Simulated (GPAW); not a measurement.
# BaAlSiH (P3m1) in GPAW: convergence with convergence criteria

Aim: find how far convergence criteria must go before the results for BaAlSiH settle, at PBEsol. This setting moves, with any that are tied to it; all else stays.

All numbers are computed with GPAW 26.7.0; they aren't measurements. Logs are shortened: lines on timing, memory, paths and dates and some standing lists are left out, and cuts for length are marked. The log counts tension as positive stress, the text compression.

### 1 The structure

The structure is trigonal, space group P3m1 (No. 156). The conventional cell has a = 4.334 Å, b = 4.334 Å, c = 5.263 Å, α = 90.00°, β = 90.00°, γ = 120.00°. Ba (site symmetry 3m) has 3 H at 2.60 Å as nearest neighbours. Si (site symmetry 3m) is surrounded by 3 Al at 2.54 Å. Al (site symmetry 3m) is surrounded by 1 H at 1.74 Å. H (site symmetry 3m) is surrounded by 1 Al at 1.74 Å.

The cell comes from a database or a generator and needn't be the stable form of this composition.

### 2 With convergence criteria density=0.001 energy=0.01 eigenstates=0.0001

run.py

```python
from ase.dft.bandgap import bandgap
from ase.io import read, write
from ase.units import GPa
from gpaw import GPAW, PW, setup_paths

setup_paths.insert(0, '.')

atoms = read('BaAlSiH.xyz')

calc = GPAW(mode=PW(600),
            xc='PBEsol',
            kpts={'size': (6, 6, 4), 'gamma': True},
            occupations={'name': 'fermi-dirac', 'width': 0.05},
            nbands=20,
            convergence={'density': 0.001, 'energy': 0.01, 'eigenstates': 0.0001},
            maxiter=100,
            txt='gpaw.txt')
atoms.calc = calc
energy = atoms.get_potential_energy()
forces = atoms.get_forces()
stress = atoms.get_stress()
calc.write('gs.gpw')
write('result.traj', atoms)
print(f'Energy: {energy:.6f} eV')
print('Forces (eV/A):')
print(forces.round(4))
print('Stress (GPa):', (stress / GPa).round(3))
print('Fermi level:', round(calc.get_fermi_level(), 4), 'eV')
print(f'Gap: {bandgap(calc)[0]:.4f} eV, direct: {bandgap(calc, direct=True)[0]:.4f} eV')
```

BaAlSiH.xyz

```xyz
4
Lattice="4.3342275204 0.0000000000 0.0000000000 -2.1671137602 3.7535511384 0.0000000000 0.0000000000 0.0000000000 5.2625520000" Properties=species:S:1:pos:R:3 pbc="T T T"
Ba     0.0000000000      0.0000000000      0.0022944727
Si    -0.0000000002      2.5023674257      2.8539187875
Al     2.1671137604      1.2511837127      2.4483917929
H      2.1671137604      1.2511837127      0.7099708903
```

Potentials or basis: PAW data sets generated in the run's folder for this functional, pw.

Started as:

```
$ gpaw-setup -f PBEsol Al Ba H Si
$ OMP_NUM_THREADS=1 python run.py
```

Run time: 31 s. Hardware: 1 thread of Arm Neoverse N1, shared host; peak memory 0.19 GiB.

What came out:

```yaml
Free_energy: -17.1692 eV
Pressure: -1.9 GPa
Largest_force: 0.113 eV/Å
Band_gap_on_the_k_mesh: 0.71 eV, indirect (least direct gap 1.26 eV)
```

### 3 With convergence criteria default

run.py: that of step 2 with these lines changed.

```diff
@@ -14,3 +14,2 @@
             nbands=20,
-            convergence={'density': 0.001, 'energy': 0.01, 'eigenstates': 0.0001},
             maxiter=100,
```

BaAlSiH.xyz is that of step 2.

Potentials or basis: PAW data sets generated in the run's folder for this functional, pw.

Started as:

```
$ gpaw-setup -f PBEsol Al Ba H Si
$ OMP_NUM_THREADS=1 python run.py
```

Wall time 41 s (1 thread of Arm Neoverse N1, shared host); peak memory 0.19 GiB.

Results (log left out):

| Property | Result |
| --- | --- |
| Free energy | -17.1692 eV |
| Pressure | -1.9 GPa |
| Largest force | 0.113 eV/Å |
| Band gap on the k mesh | 0.71 eV, indirect (least direct gap 1.26 eV) |

### 4 With convergence criteria density=1e-05 energy=1e-05

run.py: that of step 3 with these lines changed.

```diff
@@ -14,2 +14,3 @@
             nbands=20,
+            convergence={'density': 1e-05, 'energy': 1e-05},
             maxiter=100,
```

BaAlSiH.xyz is that of step 3.

Started as:

```
$ gpaw-setup -f PBEsol Al Ba H Si
$ OMP_NUM_THREADS=1 python run.py
```

Wall time 43 s (1 thread of Arm Neoverse N1, shared host); peak memory 0.19 GiB.

It converged, with:

| Property | Result |
| --- | --- |
| Free energy | -17.1692 eV |
| Pressure | -1.9 GPa |
| Largest force | 0.113 eV/Å |
| Band gap on the k mesh | 0.71 eV, indirect (least direct gap 1.26 eV) |

### 5 With convergence criteria density=1e-05 forces=0.0001

run.py: that of step 4 with these lines changed.

```diff
@@ -14,3 +14,3 @@
             nbands=20,
-            convergence={'density': 1e-05, 'energy': 1e-05},
+            convergence={'density': 1e-05, 'forces': 0.0001},
             maxiter=100,
```

BaAlSiH.xyz is that of step 4.

Started as:

```
$ gpaw-setup -f PBEsol Al Ba H Si
$ OMP_NUM_THREADS=1 python run.py
```

It took 46 s on 1 thread of Arm Neoverse N1, shared host; peak memory 0.2 GiB.

The run converged. Its results:

```
Free energy            : -17.1692 eV
Pressure               : -1.9 GPa
Largest force          : 0.113 eV/Å
Band gap on the k mesh : 0.71 eV, indirect (least direct gap 1.26 eV)
```

### 6 With convergence criteria density=1e-06 energy=1e-06 eigenstates=1e-10

run.py: that of step 5 with these lines changed.

```diff
@@ -14,3 +14,3 @@
             nbands=20,
-            convergence={'density': 1e-05, 'forces': 0.0001},
+            convergence={'density': 1e-06, 'energy': 1e-06, 'eigenstates': 1e-10},
             maxiter=100,
```

BaAlSiH.xyz is that of step 5.

Potentials or basis: PAW data sets generated in the run's folder for this functional, pw.

Started as:

```
$ gpaw-setup -f PBEsol Al Ba H Si
$ OMP_NUM_THREADS=1 python run.py
```

gpaw.txt:

```text
__  _  _
 | _ |_)|_||  |
 |__||  | ||/\| - 26.7.0

Input parameters:
  mode=PW(ecut=600.0),
  convergence={'density': 1e-06, 'energy': 1e-06, 'eigenstates': 1e-10},
  kpts=MonkhorstPack(size=(6, 6, 4), gamma=True),
  maxiter=100,
  nbands=20,
  occupations=Occupations(name='fermi-dirac', width=0.05),
  xc=XC(name='PBEsol')

Diagonalizing LCAO Hamiltonian
Converting LCAO to pw mode

         Si
             Al

             H
       Ba

Atoms  # Å, Bohr magnetons
|   | symbol |         x |        y |        z |    initial magnetic moments |
|---|--------|-----------|----------|----------|-----------------------------|
| 0 |     Ba |  0.000000 | 0.000000 | 0.002294 | ( 0.0000,  0.0000,  0.0000) |
| 1 |     Si | -0.000000 | 2.502367 | 2.853919 | ( 0.0000,  0.0000,  0.0000) |
| 2 |     Al |  2.167114 | 1.251184 | 2.448392 | ( 0.0000,  0.0000,  0.0000) |
| 3 |      H |  2.167114 | 1.251184 | 0.709971 | ( 0.0000,  0.0000,  0.0000) |

Unit cell  # Å
| periodic |         x |        y |        z |  lengths |     angles |
|----------|-----------|----------|----------|----------|------------|
|      yes |  4.334228 | 0.000000 | 0.000000 | 4.334228 |  90.000000 |
|      yes | -2.167114 | 3.753551 | 0.000000 | 4.334228 |  90.000000 |
|      yes |  0.000000 | 0.000000 | 5.262552 | 5.262552 | 120.000000 |

Number of symmetries: 6
Symmetry operations  # r_c * U_cc + t_c -> r_c
|   | kind |            matrix            |
|---|------|------------------------------|
| 0 |  σ   |  1, 1, 0,  0,-1, 0,  0, 0, 1 |
| 1 |  E   |  1, 0, 0,  0, 1, 0,  0, 0, 1 |
| 2 |  C3  |  0, 1, 0, -1,-1, 0,  0, 0, 1 |
| 3 |  σ   |  0,-1, 0, -1, 0, 0,  0, 0, 1 |
| 4 |  σ   | -1, 0, 0,  1, 1, 0,  0, 0, 1 |
| 5 |  C3  | -1,-1, 0,  1, 0, 0,  0, 0, 1 |

BZ-sampling:
  Number of BZ points: 144
  Number of IBZ points: 24

  Monkhorst-Pack size: [6, 6, 4]
[... 147 lines left out ...]
  Maximum mixing coefficient: 0.75
  Old densities: 10
  SVD Regularization: 0.005
  Good broyden scale: 1.0
  Trust region scale: 1.0
  Backstep threshold: 4.0
  History deletion threshold: 6.0
  Fourier metric: weight=20.0, sigma=0.015

occupation numbers:
  Fermi-Dirac:
    width: 0.0500  # eV

poisson solver:
  ecut: 4800.0  # eV

xc functional:
  name: PBEsol with 2 nearest neighbor stencil

convergence criteria:
- Maximum integral of absolute [dens]ity change: 1e-06 electrons / valence electron
- Maximum [total energy] change in last 3 cyles: 1e-06 eV / valence electron
- Maximum integral of absolute [eigenst]ate change: 1e-10 eV^2 / valence electron
maximum number of iterations: 100

SCF iterations
|iter     | |      energy | eigst |  dens |
|---------|-|-------------|-------|-------|
|iter:   1| |  -17.884149 | -0.26 |       |
|iter:   2| |  -17.768928 | -2.25 | -0.94 |
|iter:   3| |  -17.197804 | -1.90 | -0.98 |
|iter:   4| |  -17.169801 | -2.99 | -1.55 |
|iter:   5| |  -17.169135 | -4.57 | -2.15 |
|iter:   6| |  -17.169139 | -5.43 | -2.44 |
|iter:   7| |  -17.169140c| -6.52 | -3.21 |
|iter:   8| |  -17.169140c| -7.95 | -3.75 |
|iter:   9| |  -17.169141c| -8.61 | -4.08 |
|iter:  10| |  -17.169141c|-10.43c| -5.11 |
|iter:  11| |  -17.169141c|-10.45c| -5.73 |
|iter:  12| |  -17.169141c|-11.41c| -6.47c|

Converged in 12 steps
Energy contributions relative to reference atoms: (reference = -235664.796877)

Energy contributions:
  Kinetic:          14.252817
  Coulomb:         -10.885379
  Zero:             -0.061009
  External:          0.000000
  Xc:              -20.475558
  Entropy:          -0.000021
  Spinorbit:         0.000000
  ----------------------------
  Free energy:     -17.169151
  Extrapolated:    -17.169141

dipole moment: (-12.698055, -22.902480, -31.957808)  # |e|*Ang

Fermi level: 6.105
Eigenvalues  # (at kpt = [0.000, 0.000, 0.000])
| band index |      eig [eV] | occ [0-2] |
|------------|---------------|-----------|
|          0 |       -21.486 |     2.000 |
|          1 |        -6.886 |     2.000 |
|          2 |        -6.519 |     2.000 |
|          3 |        -6.519 |     2.000 |
|          4 |        -2.925 |     2.000 |
|          5 |         1.751 |     2.000 |
[... 9 lines left out ...]
|         15 |        10.176 |     0.000 |
|         16 |        10.258 |     0.000 |
|        ... |               |           |
|         19 |        13.043 |     0.000 |

Gap: 0.707 eV
Transition (v -> c):
  (s=0, k=2, n=8, [0.00, 0.00, 0.50]) -> (s=0, k=21, n=9, [0.50, 0.50, 0.00])
Direct/indirect transitions are different
Direct gap: 1.263 eV
Transition at: (s=0, k=21, n=8, [0.50, 0.50, 0.00])

Forces  # eV/Ang
|        x |       y |        z |
|----------|---------|----------|
|  0.00000 | 0.00000 |  0.02883 |  # Ba   0
|  0.00000 | 0.00000 |  0.01833 |  # Si   1
| -0.00000 | 0.00000 |  0.06605 |  # Al   2
|  0.00000 | 0.00000 | -0.11320 |  # H    3

Stress tensor  # eV/Ang^3
|        x |        y |        z |
|----------|----------|----------|
| 0.010924 | 0.000000 | 0.000000 |
| 0.000000 | 0.010924 | 0.000000 |
| 0.000000 | 0.000000 | 0.013265 |

# Writing to gs.gpw (mode='')
```

stdout:

```text
Energy: -17.169141 eV
Forces (eV/A):
[[ 0.      0.      0.0288]
 [ 0.      0.      0.0183]
 [-0.      0.      0.066 ]
 [ 0.      0.     -0.1132]]
Stress (GPa): [1.75  1.75  2.125 0.    0.    0.   ]
Fermi level: 6.105 eV
Gap: 0.7071 eV, direct: 1.2632 eV
```

It took 48 s on 1 thread of Arm Neoverse N1, shared host; peak memory 0.19 GiB.

What came out:

| Property | Result |
| --- | --- |
| Free energy | -17.1692 eV |
| Pressure | -1.9 GPa |
| Largest force | 0.113 eV/Å |
| Band gap on the k mesh | 0.71 eV, indirect (least direct gap 1.26 eV) |

### 7 The series at a glance

| convergence criteria | energy less the tightest run, at zero smearing (meV/atom) | SCF cycles | CPU time (s) | peak memory (GiB) |
| --- | --- | --- | --- | --- |
| density=0.001 energy=0.01 eigenstates=0.0001 | 0.00 | 7 | 31 | 0.19 |
| default | 0.00 | 9 | 41 | 0.19 |
| density=1e-05 energy=1e-05 | 0.00 | 10 | 43 | 0.19 |
| density=1e-05 forces=0.0001 | 0.00 | 11 | 46 | 0.2 |
| density=1e-06 energy=1e-06 eigenstates=1e-10 | 0.00 | 12 | 48 | 0.19 |

Against the tightest run, the energy stays within 1 meV/atom from density=0.001 energy=0.01 eigenstates=0.0001 on. The tightest run that finished is the yardstick and may itself not be fully converged.

Caveats: spin-orbit coupling is left out, which moves the levels of the heavy elements.
